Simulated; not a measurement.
## Property card for FeS

Computed with DFT PBE, scalar-relativistic, plane waves, PAW.

Plane waves to 420 eV, a k mesh through Γ of 15×15×8 on the computed 4-atom cell and Gaussian smearing (0.10 eV); no spin polarisation.

The structure is relaxed at this level of theory with its symmetry kept.

It takes space group P6_3/mmc (No. 194, hexagonal). The conventional cell has a = 3.330 Å, b = 3.330 Å, c = 5.091 Å, α = 90.00°, β = 90.00°, γ = 120.00°. Fe (site symmetry -3m) has 6 S at 2.31 Å and 2 Fe at 2.55 Å as nearest neighbours. S (site symmetry -6m2) has 6 Fe at 2.31 Å as nearest neighbours.

```
Volume per atom                                                   : 12.22 Å³
Formation energy from the elements' standard states (uncorrected) : -0.248 eV/atom
Kohn–Sham band gap                                                : none (metal)
Density of states at the Fermi level                              : 4.27 states/eV per cell
Löwdin character within 0.5 eV of the Fermi level                 : Fe 3d 85 %, S 3p 11 %
Bader charges (e)                                                 : Fe (2 in the cell) 0.69, S (2 in the cell) -0.69
```

Spin polarisation was left out, and a magnetic state may lie lower.

A ferromagnetic start lost its moments in a first run, so spin was left out; other magnetic orders weren't tried.

Cost: 1 run of about 0.87 core-minutes, on Arm Neoverse V2 (shared hosts).